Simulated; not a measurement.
# CrTe (Pnma): one cell under locks on the spin (series 3), part 2 of 4

What does it cost to force the spins of CrTe (Pnma) into other sizes and orders? Cell and atoms stay fixed.

DFT PBEsol+U (U = 2 eV, J = 0.9 eV on Cr d, around-mean-field double counting), plane waves, PAW.

## (3) Total moment locked, 14.40 μB per cell

The input, input.yaml:

```yaml
crystal:
  lattice:
    - [5.82999984, 0.0, 0.0]
    - [0.0, 3.7099999, 0.0]
    - [0.0, 0.0, 6.26999983]
  atoms:
    - { symbol: Cr, position: [0.998, 0.75, 0.189], spin: 3.6 }
    - { symbol: Cr, position: [0.002, 0.25, 0.811], spin: 3.6 }
    - { symbol: Cr, position: [0.502, 0.25, 0.689], spin: 3.6 }
    - { symbol: Cr, position: [0.498, 0.75, 0.311], spin: 3.6 }
    - { symbol: Te, position: [0.769, 0.75, 0.572] }
    - { symbol: Te, position: [0.231, 0.25, 0.428] }
    - { symbol: Te, position: [0.731, 0.25, 0.072] }
    - { symbol: Te, position: [0.269, 0.75, 0.928] }
basis:
  ecutwfc: 420
  ecutrho_ratio: 4
kpoints:
  mp_grid: { grid: [3, 5, 3] }
hamiltonian:
  xc: pbesol
  hubbard:
    sites:
      - { site: 0, l: d, u: 2.0, j: 0.9, starting_ns: [{ spin: up, occupation_matrix: s0up }, { spin: down, occupation_matrix: s0down }] }
      - { site: 1, l: d, u: 2.0, j: 0.9, starting_ns: [{ spin: up, occupation_matrix: s1up }, { spin: down, occupation_matrix: s1down }] }
      - { site: 2, l: d, u: 2.0, j: 0.9, starting_ns: [{ spin: up, occupation_matrix: s2up }, { spin: down, occupation_matrix: s2down }] }
      - { site: 3, l: d, u: 2.0, j: 0.9, starting_ns: [{ spin: up, occupation_matrix: s3up }, { spin: down, occupation_matrix: s3down }] }
    double_counting: amf
    occupation_matrices:
      s0up:
        matrix:
          - [0.97, 0.0, 0.0, 0.0, 0.0]
          - [0.0, 0.97, 0.0, 0.0, 0.0]
          - [0.0, 0.0, 0.29567, 0.0, 0.43115]
          - [0.0, 0.0, 0.0, 0.97, 0.0]
          - [0.0, 0.0, 0.43115, 0.0, 0.69433]
      s0down:
        matrix:
          - [0.02, 0.0, 0.0, 0.0, 0.0]
          - [0.0, 0.02, 0.0, 0.0, 0.0]
          - [0.0, 0.0, 0.02, 0.0, 0.0]
          - [0.0, 0.0, 0.0, 0.02, 0.0]
          - [0.0, 0.0, 0.0, 0.0, 0.02]
      s1up:
        matrix:
          - [0.97, 0.0, 0.0, 0.0, 0.0]
          - [0.0, 0.97, 0.0, 0.0, 0.0]
          - [0.0, 0.0, 0.29567, 0.0, 0.43115]
          - [0.0, 0.0, 0.0, 0.97, 0.0]
          - [0.0, 0.0, 0.43115, 0.0, 0.69433]
      s1down:
        matrix:
          - [0.02, 0.0, 0.0, 0.0, 0.0]
          - [0.0, 0.02, 0.0, 0.0, 0.0]
          - [0.0, 0.0, 0.02, 0.0, 0.0]
          - [0.0, 0.0, 0.0, 0.02, 0.0]
          - [0.0, 0.0, 0.0, 0.0, 0.02]
      s2up:
        matrix:
          - [0.97, 0.0, 0.0, 0.0, 0.0]
          - [0.0, 0.97, 0.0, 0.0, 0.0]
          - [0.0, 0.0, 0.29567, 0.0, -0.43115]
          - [0.0, 0.0, 0.0, 0.97, 0.0]
          - [0.0, 0.0, -0.43115, 0.0, 0.69433]
      s2down:
        matrix:
          - [0.02, 0.0, 0.0, 0.0, 0.0]
          - [0.0, 0.02, 0.0, 0.0, 0.0]
          - [0.0, 0.0, 0.02, 0.0, 0.0]
          - [0.0, 0.0, 0.0, 0.02, 0.0]
          - [0.0, 0.0, 0.0, 0.0, 0.02]
      s3up:
        matrix:
          - [0.97, 0.0, 0.0, 0.0, 0.0]
          - [0.0, 0.97, 0.0, 0.0, 0.0]
          - [0.0, 0.0, 0.29567, 0.0, -0.43115]
          - [0.0, 0.0, 0.0, 0.97, 0.0]
          - [0.0, 0.0, -0.43115, 0.0, 0.69433]
      s3down:
        matrix:
          - [0.02, 0.0, 0.0, 0.0, 0.0]
          - [0.0, 0.02, 0.0, 0.0, 0.0]
          - [0.0, 0.0, 0.02, 0.0, 0.0]
          - [0.0, 0.0, 0.0, 0.02, 0.0]
          - [0.0, 0.0, 0.0, 0.0, 0.02]
    ns_hold: { iters: 8 }
scf:
  occupations: { method: gaussian, width: 0.05 }
  lower_state_search: "off"
  max_iter: 150
output:
  forces: true
  stress: true
  eigenvalues: true
  populations: true
  hubbard:
    sites:
      - { site: 0, l: d }
      - { site: 1, l: d }
      - { site: 2, l: d }
      - { site: 3, l: d }
magnetization:
  spin_polarized: true
  initial_magnetization: 14.4
  spin_locking: { lock_magnetization: hard }
```

The typed matrices put 0.97 on the chosen orbitals and 0.02 on the others, and are held for 8 cycles. The lock stays on to the end, so the result is a constrained state.

The run is started by

```
$ dft run input.yaml --threads 4 --pin off --max-ram 6144MiB --backend cpu --events-out ev --progress --plain --runs-dir out
```

Log:

```text
Warning: output.stress: scf.convergence.dr2_threshold = 1e-7 eV (the SCF's general default) is looser than the 8e-10 eV advised for a printed stress (1e-10 eV for each atom of the cell: 8). What an SCF threshold leaves in a stress goes as its square root, and in the free energy as the threshold itself, and one threshold admits the most on a small cell: of the crystals measured, under no hybrid functional and no lock of the moments, on runs that ended without the residual-converged pass, on stresses that held no estimate of that error, the worst erred by over 100 MPa in a component at 1e-7 eV an atom and by under 5 at 1e-10. Set scf.convergence.dr2_threshold to 8e-10 eV or tighter. The threshold is an SCF's pass mark: one that does not reach it within its budget of iterations ends unconverged, or closes short of it on a stop that the run arms, and scf.convergence.dr2_threshold's page says what that costs each kind of run
Warning: RAYON_NUM_THREADS=4 ignored (pool sized by the plan → 4); use --threads N
Cr: projections on atomic orbitals take those of the free atom [Ne] 3s2 3p6 3d5 4s1, of charge +0.00 (hamiltonian.pseudopotentials.projection_atoms); the dataset's partial waves leave at most 7.0e-7 of an orbital's norm unspanned inside its sphere
Te: projections on atomic orbitals take those of the free atom [Kr] 4d10 5s2 5p4, of charge +0.00 (hamiltonian.pseudopotentials.projection_atoms); the dataset's partial waves leave at most 7.8e-6 of an orbital's norm unspanned inside its sphere
Engine: dft, x86_64-unknown-linux-gnu
Pseudopotentials: kind: paw
Pseudopotential: Cr, paw, valence charge 14, recommended cutoff 420 eV (normal), Cr.paw
Pseudopotential: Te, paw, valence charge 16, recommended cutoff 420 eV (normal), Te.paw
Functional definition: PBEsol
  exchange = pbesol_x
  correlation = pbesol_c
Crystal: 8 atoms, lattice volume = 135.616 Å³
Basis set: ecut = 420 eV, 2659 PW (Γ), exchange–correlation on 80×50×90 points (8 copies of the dense FFT grid, shifted against one another)
Bands: 81, of which v1, the nominal top of the filled ones, is band 60 counted from 1 (59 counted from 0)
Symmetry: 8 space group operations
Space group: Pnma (ITA 62), of the structure as read, at distance tolerance 5.1e-5 Å
Magnetic group: BNS 62.441 (UNI 539), of the structure as read, at distance tolerance 5.1e-5 Å
k-points: 12 of 45
Non-local potential: Cr, projectors of the file, l = 0: 3, l = 1: 2, l = 2: 3, l = 3: 1
Non-local potential: Te, projectors of the file, l = 0: 2, l = 1: 2, l = 2: 2, l = 3: 2
PAW form: soft (Blöchl's): semilocal exchange-correlation on the pseudo side does not see the compensation charge
PAW frozen core: Cr, regenerated for the run's functional, and the local potential with it (the file was generated under x = pbe(κ = 0.804, μ = 0.2195149727645171), c = pbe(β = 0.06672455060314922))
PAW frozen core: Te, regenerated for the run's functional, and the local potential with it (the file was generated under x = pbe(κ = 0.804, μ = 0.2195149727645171), c = pbe(β = 0.06672455060314922))
PAW one-centre angular grid: Cr, 590 points (default); XC on 64 Gauss nodes
PAW one-centre angular grid: Te, 590 points (default); XC on 64 Gauss nodes
Initial density: superposition of atomic densities (chi_scale 0.1, normalization cell)
Starting moments: Σ|m| = 14.4 μB on 4 of 8 sites
Initial wavefunctions: pseudopotential atomic-orbital guess
Functional: x = pbesol(κ = 0.804, μ = 0.12345679012345678), c = pbesol(β = 0.046)
SCF iter   1: F=—  HF=-40996.785447 eV  |F-HF|=—  |Δ(HF+E_count)|=         —  Δρ=8.30e-2 (↑8.30e-2 ↓2.76e-2)  dr2=7.80e0  dr2_m=3.01e0  M=14.400 μB ∫|m|=14.409 μB  β_m=0.30  ethr=3.10e-3  ⟨swp⟩=6.2  Hψ=7325  notcnv=0  defer=3
preconditioner: auto → Kerker (q_TF=auto, 2.673 Å⁻¹)  [metal: Δε(μ)=0.012 eV  Ē_g=10.344 eV  σ=0.050 eV  W_gap=0.13  n_scr=42 (ndim 8)  ℏωp=22.1 eV  f_vac=0.000  D(μ)=7.58/eV (n_scr^D=68)]
spin=Collinear: Kerker preconditioning applied to the charge; magnetization (m = ρ↑ − ρ↓) channel mixes plain (no charge-response kernel on spin).
SCF iter   2: F=—  HF=-40996.121653 eV  |F-HF|=—  |Δ(HF+E_count)|=   6.64e-1  Δρ=4.01e-2 (↑4.01e-2 ↓2.49e-2)  dr2=1.68e0  dr2_m=1.03e0  M=14.400 μB ∫|m|=14.424 μB  β_m=0.45  ethr=3.10e-3  ⟨swp⟩=2.1  Hψ=2827  notcnv=0  defer=196
SCF iter   3: F=—  HF=-40996.268496 eV  |F-HF|=—  |Δ(HF+E_count)|=   1.47e-1  Δρ=1.34e-2 (↑1.34e-2 ↓1.22e-2)  dr2=2.84e-1  dr2_m=1.47e-1  M=14.400 μB ∫|m|=14.442 μB  β_m=0.59  ethr=1.40e-3  ⟨swp⟩=2.2  Hψ=2525  notcnv=0  defer=196
SCF iter   4: F=—  HF=-40996.315209 eV  |F-HF|=—  |Δ(HF+E_count)|=   4.67e-2  Δρ=2.17e-3 (↑2.17e-3 ↓2.17e-3)  dr2=3.81e-2  dr2_m=5.85e-4  M=14.400 μB ∫|m|=14.456 μB  β_m=0.80  ethr=2.37e-4  ⟨swp⟩=2.3  Hψ=3331  notcnv=0  defer=199
SCF iter   5: F=—  HF=-40996.309683 eV  |F-HF|=—  |Δ(HF+E_count)|=   5.53e-3  Δρ=4.78e-4 (↑3.94e-4 ↓4.78e-4)  dr2=1.65e-3  dr2_m=2.23e-5  M=14.400 μB ∫|m|=14.456 μB  β_m=0.90  ethr=3.18e-5  ⟨swp⟩=2.1  Hψ=2468  notcnv=0  defer=197
SCF iter   6: F=—  HF=-40996.309738 eV  |F-HF|=—  |Δ(HF+E_count)|=   5.50e-5  Δρ=2.68e-4 (↑2.68e-4 ↓2.50e-4)  dr2=3.75e-4  dr2_m=1.76e-6  M=14.400 μB ∫|m|=14.456 μB  β_m=0.95  ethr=1.38e-6  ⟨swp⟩=2.1  Hψ=2365  notcnv=0  defer=197
SCF iter   7: F=—  HF=-40996.309686 eV  |F-HF|=—  |Δ(HF+E_count)|=   5.20e-5  Δρ=1.28e-4 (↑1.28e-4 ↓6.99e-5)  dr2=5.11e-5  dr2_m=1.54e-6  M=14.400 μB ∫|m|=14.456 μB  β_m=0.97  ethr=3.12e-7  ⟨swp⟩=2.0  Hψ=2284  notcnv=0  defer=197
SCF iter   8: F=—  HF=-40996.309692 eV  |F-HF|=—  |Δ(HF+E_count)|=   5.76e-6  Δρ=3.49e-5 (↑3.49e-5 ↓1.92e-5)  dr2=4.18e-6  dr2_m=1.37e-7  M=14.400 μB ∫|m|=14.456 μB  β_m=0.98  ethr=4.26e-8  ⟨swp⟩=1.9  Hψ=2108  notcnv=0  defer=197
SCF iter   9: F=—  HF=-40996.309691 eV  |F-HF|=—  |Δ(HF+E_count)|=   4.03e-7  Δρ=8.74e-6 (↑8.74e-6 ↓6.06e-6)  dr2=2.87e-7  dr2_m=5.56e-9  M=14.400 μB ∫|m|=14.456 μB  β_m=0.98  ethr=3.48e-9  ⟨swp⟩=2.1  Hψ=2308  notcnv=0  defer=197
Mixer restart at iter 9: flushing history
SCF iter  10: F=—  HF=-40996.309783 eV  |F-HF|=—  |Δ(HF+E_count)|=         —  Δρ=1.53e-5 (↑1.53e-5 ↓1.26e-5)  dr2=1.05e-6  dr2_m=2.78e-8  M=14.400 μB ∫|m|=14.456 μB  β_m=0.98  ethr=2.39e-10  ⟨swp⟩=2.3  Hψ=2908  notcnv=0  defer=197
SCF iter  11: F=—  HF=-40997.089758 eV  |F-HF|=—  |Δ(HF+E_count)|=   7.80e-1  Δρ=5.97e-3 (↑4.36e-3 ↓5.97e-3)  dr2=1.78e-2  dr2_m=2.85e-2  M=14.400 μB ∫|m|=14.472 μB  β_m=0.28  ethr=2.39e-10  ⟨swp⟩=6.2  Hψ=6193  notcnv=0  defer=197
SCF iter  12: F=—  HF=-40997.126570 eV  |F-HF|=—  |Δ(HF+E_count)|=   3.68e-2  Δρ=4.76e-3 (↑3.95e-3 ↓4.76e-3)  dr2=9.41e-3  dr2_m=2.11e-2  M=14.400 μB ∫|m|=14.475 μB  β_m=0.17  ethr=2.39e-10  ⟨swp⟩=4.0  Hψ=5825  notcnv=0  defer=189
SCF iter  13: F=—  HF=-40997.150611 eV  |F-HF|=—  |Δ(HF+E_count)|=   2.40e-2  Δρ=3.94e-3 (↑3.37e-3 ↓3.94e-3)  dr2=7.85e-3  dr2_m=1.46e-2  M=14.400 μB ∫|m|=14.479 μB  β_m=0.54  ethr=2.39e-10  ⟨swp⟩=4.2  Hψ=5214  notcnv=0  defer=189
SCF iter  14: F=—  HF=-40997.213203 eV  |F-HF|=—  |Δ(HF+E_count)|=   6.26e-2  Δρ=1.17e-3 (↑1.17e-3 ↓9.18e-4)  dr2=1.18e-3  dr2_m=9.80e-4  M=14.400 μB ∫|m|=14.492 μB  β_m=0.60  ethr=2.39e-10  ⟨swp⟩=5.0  Hψ=6336  notcnv=0  defer=189
SCF iter  15: F=—  HF=-40997.217735 eV  |F-HF|=—  |Δ(HF+E_count)|=   4.53e-3  Δρ=3.01e-4 (↑3.01e-4 ↓2.05e-4)  dr2=1.06e-4  dr2_m=2.68e-5  M=14.400 μB ∫|m|=14.498 μB  β_m=0.80  ethr=2.39e-10  ⟨swp⟩=4.5  Hψ=5474  notcnv=0  defer=189
SCF iter  16: F=—  HF=-40997.217742 eV  |F-HF|=—  |Δ(HF+E_count)|=   7.17e-6  Δρ=9.85e-5 (↑9.85e-5 ↓4.39e-5)  dr2=1.47e-5  dr2_m=3.06e-6  M=14.400 μB ∫|m|=14.497 μB  β_m=0.89  ethr=2.39e-10  ⟨swp⟩=3.1  Hψ=3819  notcnv=0  defer=190
SCF iter  17: F=—  HF=-40997.217743 eV  |F-HF|=—  |Δ(HF+E_count)|=   1.10e-7  Δρ=1.70e-5 (↑1.70e-5 ↓1.53e-5)  dr2=1.72e-6  dr2_m=6.51e-8  M=14.400 μB ∫|m|=14.497 μB  β_m=0.91  ethr=2.39e-10  ⟨swp⟩=3.0  Hψ=3645  notcnv=0  defer=190
SCF iter  18: F=—  HF=-40997.217742 eV  |F-HF|=—  |Δ(HF+E_count)|=   2.56e-7  Δρ=4.96e-6 (↑4.96e-6 ↓4.73e-6)  dr2=2.20e-7  dr2_m=2.63e-9  M=14.400 μB ∫|m|=14.497 μB  β_m=0.96  ethr=2.39e-10  ⟨swp⟩=2.0  Hψ=3196  notcnv=0  defer=190
SCF iter  19: F=-40997.217742 eV  HF=-40997.217742 eV  |F-HF|=1.23e-9  |Δ(HF+E_count)|=   4.13e-8  Δρ=1.51e-6 (↑1.51e-6 ↓1.30e-6)  dr2=7.36e-9  dr2_m=5.51e-10  M=14.400 μB ∫|m|=14.497 μB  ethr=8.33e-11  ⟨swp⟩=10.4  Hψ=7110  notcnv=0
WARN: hamiltonian.hubbard: on 4 of 8 specified blocks the occupation matrix of this SCF's result fails the test of the specified filling. At site 0 ↑ (sites count from 0 in the list of atoms of the cell that this SCF solves) the least filled combination of the orbitals specified full has occupation 0.748, and the fullest combination of the orbitals specified empty has occupation 0.805; the filling counts as kept where the first is at least 0.75 and exceeds the second by more than 0.25. The same holds at site 1 ↑, site 2 ↑, site 3 ↑. The state of this SCF's result may not hold the specified filling, though these bounds can also misjudge a state that does. This warning does not say which state is lower in energy, or whether the specified filling is a self-consistent state at all; see hamiltonian.hubbard.sites[].starting_ns, Limitations, and scf.initial_density.shell_occupations in the input reference
SCF 1 converged in 19 iterations: F = -40997.217742 eV  dr2 = 7.36e-9
SCF converged after 19 iterations
Stability checked in part: among states of this total moment the steps that led to this state did not find it unstable. No probe was made; neither looks for a lower state of another moment (fixed_total_moment; see scf.lower_state_search)
Magnetization: 14.4000 μB (67.2000 up, 52.8000 down)
Absolute magnetization: 14.5056 μB (∫|ρ↑−ρ↓|, with the PAW one-centre terms)
Spin contamination: 0.1370 ħ² per cell (⟨S²⟩ above its minimum at these occupations)
Per-site moments (μB) at R_I (Å): [(2.8536734890803612, 0.9383094425203042), (2.8536734890803617, 0.9383094425203041), (2.8536734890803594, 0.9383094425203041), (2.8536734890803617, 0.9383094425203042), (0.031551030197720896, 0.9383094425203042), (0.03155103019772053, 0.9383094425203041), (0.031551030197720445, 0.9383094425203041), (0.0315510301977209, 0.9383094425203042)]
Free energy (F): -40997.217742 eV
Harris-Foulkes:  -40997.217742 eV  (|F-HF|=1.23e-9)
Internal energy: -40997.207072 eV  (E = F + TS)
E sigma→0 (E₀):  -40997.212407 eV
Entropy (-TS):   -0.010670 eV (-1.334 meV/atom)
Fermi energy:    17.530370 (↑ 18.215258, ↓ 16.845481) eV
--- Per-component energies (eV) ---
  E_band       = -1239.308998
  E_kinetic    = 2146.767677
  E_local      = -9120.879659  (includes V_loc(G=0)·N_el)
  E_nonlocal   = -873.929200
  E_hartree    = 5137.581660
  E_xc         = -1063.010723
  E_vxc        = -1147.026458  (∫ρ·V_xc dr)
  E_hubbard    = -0.294247  (on-site DFT+U / exact-exchange correction)
  E_vhub       = -0.588494  (the Hubbard potential's part of the band-sum identity)
  E_paw        = -23036.706594  (= ΣΔE_a)
  E_vpaw       = -2518.816538  (= ΣTr[D̂ρ^β])
  E_aug_tail   = 0.000710  (compensation charges beyond the density's cutoff)
  E_ewald      = -14188.875956
  E_core_change = 2.139259  (= ΣΔE_core)
  E_smearing   = -0.010670  (= −TS)
  E_closure    = -0.000000  (closes the sum)
  Σ components = -40997.217742   (vs F -40997.217742, Δ=0.00e0)
--- DFT+U+J on-site energies (Liechtenstein; amf double counting; per corrected site; eV) ---
  site 0 (l=d): U=2.0000  J=0.9000  Tr N=5.3009  E_int=16.953885  E_dc=17.027447  E_U=-0.073562
  site 1 (l=d): U=2.0000  J=0.9000  Tr N=5.3009  E_int=16.953885  E_dc=17.027447  E_U=-0.073562
  site 2 (l=d): U=2.0000  J=0.9000  Tr N=5.3009  E_int=16.953885  E_dc=17.027447  E_U=-0.073562
  site 3 (l=d): U=2.0000  J=0.9000  Tr N=5.3009  E_int=16.953885  E_dc=17.027447  E_U=-0.073562
--- Specified on-site occupations, and those of the state reported ---
  electrons in the specified blocks: 16.0000 specified, 21.2034 found
  site 2 (l=d) ↑: largest change of an orbital's occupation 0.7927; electrons 3.9000 specified, 4.3417 found; spectral distance 0.7608
  site 0 (l=d) ↑: largest change of an orbital's occupation 0.7927; electrons 3.9000 specified, 4.3417 found; spectral distance 0.7608
  site 1 (l=d) ↑: largest change of an orbital's occupation 0.7927; electrons 3.9000 specified, 4.3417 found; spectral distance 0.7608
  site 3 (l=d) ↑: largest change of an orbital's occupation 0.7927; electrons 3.9000 specified, 4.3417 found; spectral distance 0.7608
  site 2 (l=d) ↓: largest change of an orbital's occupation 0.2408; electrons 0.1000 specified, 0.9591 found; spectral distance 0.4064
  site 1 (l=d) ↓: largest change of an orbital's occupation 0.2408; electrons 0.1000 specified, 0.9591 found; spectral distance 0.4064
  site 0 (l=d) ↓: largest change of an orbital's occupation 0.2408; electrons 0.1000 specified, 0.9591 found; spectral distance 0.4064
  site 3 (l=d) ↓: largest change of an orbital's occupation 0.2408; electrons 0.1000 specified, 0.9591 found; spectral distance 0.4064
--- Forces (eV/Å), atoms counted from 1 ---
  atom   1  Cr    -1.70271010    -0.00000000     3.96370028
  atom   2  Cr     1.70271010    -0.00000000    -3.96370028
  atom   3  Cr     1.70271010    -0.00000000     3.96370028
  atom   4  Cr    -1.70271010    -0.00000000    -3.96370028
  atom   5  Te     3.78779287     0.00000000     2.46924202
  atom   6  Te    -3.78779287    -0.00000000    -2.46924202
  atom   7  Te    -3.78779287     0.00000000     2.46924202
  atom   8  Te     3.78779287     0.00000000    -2.46924202
  max |Σ_I F_I| component: 1.78e-15 eV/Å
--- Stress (GPa, compression-positive) ---
       44.941261       0.000000       0.000000
        0.000000      29.349999       0.000000
        0.000000       0.000000      43.537024
  P = ⅓ Tr σ = 39.2761 GPa (392.761 kbar)
--- Band table (eV; the first three rows and the last of 24) ---
  k-point 0 ↑: bands = ["-54.9698", "-54.9615", "-54.9605", "-54.9521", "-26.6640", "-26.6420", "-26.6272", "-26.5829", "-26.5483", "-26.5423", "-26.5216", "-26.5135", "-26.5015", "-26.4828", "-26.4587", "-26.4418", "-20.2415", "-20.2311", "-20.2251", "-20.2218", "-20.2189", "-20.2182", "-20.2047", "-20.2034", "-20.2031", "-20.2027", "-20.2000", "-20.1998", "-20.1994", "-20.1965", "-20.1956", "-20.1919", "-20.1919", "-20.1913", "-20.1877", "-20.1842", "2.1393", "4.4772", "4.8405", "5.1045", "9.0348", "9.2966", "11.6344", "11.9282", "12.1744", "12.7390", "12.7499", "13.2718", "13.5466", "13.6926", "14.2456", "14.4415", "14.7692", "14.9263", "15.0049", "15.4103", "15.5041", "15.6509", "15.6652", "16.1953", "16.3344", "16.3578", "16.4629", "16.9844", "17.0476", "18.0517", "18.4234", "18.7333", "19.0108", "19.8844", "20.1731", "20.6973", "20.9037", "20.9296", "21.7765", "22.1555", "22.8943", "23.0537", "23.3915", "24.7683", "25.9130"]
[... 3 lines left out ...]
Occupation matrices written to <dir>
--- Löwdin populations: 8 sites ---
  site symbol       q [e]    m [muB]
     0     Cr     13.8271     3.4441
     1     Cr     13.8271     3.4441
     2     Cr     13.8271     3.4441
     3     Cr     13.8271     3.4441
     4     Te     15.9925     0.0957
     5     Te     15.9925     0.0957
     6     Te     15.9925     0.0957
     7     Te     15.9925     0.0957
  spilling = 0.006015 (of n_electrons = 120.000000)
--- Occupation matrices: 4 shells (run DFT+U table (all-electron-ortho-atomic); ε = 3.84e-3) ---
  Cr0 d_3D: site group Cs (m)
  Cr0 d_3D up     Tr n = 4.3417  λ = 0.748 0.755 0.932 0.940 0.967  [xz 0.74 A'(1.00) | xy 0.81 A''(1.00) | z2 0.69 A'(1.00) | yz 0.81 A''(1.00) | x2-y2 0.68 A'(1.00)]
  Cr0 d_3D dn     Tr n = 0.9591  λ = 0.105 0.139 0.225 0.229 0.261  [z2 0.43 A'(1.00) | yz 0.63 A''(1.00) | x2-y2 0.65 A'(1.00) | xy 0.63 A''(1.00) | xz 0.68 A'(1.00)]
  specified occupation → Cr0 d_3D up: matrix, ‖Δ‖_F = 0.8287, Tr Δ = -0.4417, displaced = 0.5718, d_λ = 0.7608; orbital distance = 1.4142
  specified occupation → Cr0 d_3D dn: matrix, ‖Δ‖_F = 0.4064, Tr Δ = -0.8591, displaced = 0.4296, d_λ = 0.4064; orbital distance = 0.0000
  Cr1 d_3D: site group Cs (m)
  Cr1 d_3D up     Tr n = 4.3417  λ = 0.748 0.755 0.932 0.940 0.967  [xz 0.74 A'(1.00) | xy 0.81 A''(1.00) | z2 0.69 A'(1.00) | yz 0.81 A''(1.00) | x2-y2 0.68 A'(1.00)]
  Cr1 d_3D dn     Tr n = 0.9591  λ = 0.105 0.139 0.225 0.229 0.261  [z2 0.43 A'(1.00) | yz 0.63 A''(1.00) | x2-y2 0.65 A'(1.00) | xy 0.63 A''(1.00) | xz 0.68 A'(1.00)]
  specified occupation → Cr1 d_3D up: matrix, ‖Δ‖_F = 0.8287, Tr Δ = -0.4417, displaced = 0.5718, d_λ = 0.7608; orbital distance = 1.4142
  specified occupation → Cr1 d_3D dn: matrix, ‖Δ‖_F = 0.4064, Tr Δ = -0.8591, displaced = 0.4296, d_λ = 0.4064; orbital distance = 0.0000
  Cr2 d_3D: site group Cs (m)
  Cr2 d_3D up     Tr n = 4.3417  λ = 0.748 0.755 0.932 0.940 0.967  [xz 0.74 A'(1.00) | xy 0.81 A''(1.00) | z2 0.69 A'(1.00) | yz 0.81 A''(1.00) | x2-y2 0.68 A'(1.00)]
  Cr2 d_3D dn     Tr n = 0.9591  λ = 0.105 0.139 0.225 0.229 0.261  [z2 0.43 A'(1.00) | yz 0.63 A''(1.00) | x2-y2 0.65 A'(1.00) | xy 0.63 A''(1.00) | xz 0.68 A'(1.00)]
  specified occupation → Cr2 d_3D up: matrix, ‖Δ‖_F = 0.8287, Tr Δ = -0.4417, displaced = 0.5718, d_λ = 0.7608; orbital distance = 1.4142
  specified occupation → Cr2 d_3D dn: matrix, ‖Δ‖_F = 0.4064, Tr Δ = -0.8591, displaced = 0.4296, d_λ = 0.4064; orbital distance = 0.0000
  Cr3 d_3D: site group Cs (m)
  Cr3 d_3D up     Tr n = 4.3417  λ = 0.748 0.755 0.932 0.940 0.967  [xz 0.74 A'(1.00) | xy 0.81 A''(1.00) | z2 0.69 A'(1.00) | yz 0.81 A''(1.00) | x2-y2 0.68 A'(1.00)]
  Cr3 d_3D dn     Tr n = 0.9591  λ = 0.105 0.139 0.225 0.229 0.261  [z2 0.43 A'(1.00) | yz 0.63 A''(1.00) | x2-y2 0.65 A'(1.00) | xy 0.63 A''(1.00) | xz 0.68 A'(1.00)]
  specified occupation → Cr3 d_3D up: matrix, ‖Δ‖_F = 0.8287, Tr Δ = -0.4417, displaced = 0.5718, d_λ = 0.7608; orbital distance = 1.4142
  specified occupation → Cr3 d_3D dn: matrix, ‖Δ‖_F = 0.4064, Tr Δ = -0.8591, displaced = 0.4296, d_λ = 0.4064; orbital distance = 0.0000
  Tr n, λ and their labels are of the run-group-symmetrised matrices; stabiliser: 8 of 16 elements of G0×{1,Θ} (closed), max defect 1.1e-15 at τ = 8.2e-4
```

It took 12 s on 4 threads of Intel Xeon at 2.70GHz, shared host; peak memory 0.78 GiB.

End state: no gap, pressure 39.3 GPa, moments in spheres Cr 2.85 μB, largest force component 3.96 eV/Å, 8 symmetry operations imposed. The program reports that the typed filling wasn't kept.

How the shells are filled (orbitals counted by the eigenvalues of the occupation matrices):

| shell | channel | electrons | over 0.8 | 0.2 to 0.8 | under 0.2 |
| --- | --- | --- | --- | --- | --- |
| Cr 3d (atom 1) | up | 4.34 | 3 | 2 | 0 |
| Cr 3d (atom 1) | down | 0.96 | 0 | 3 | 2 |

(Part 2 of 4 ends here.)
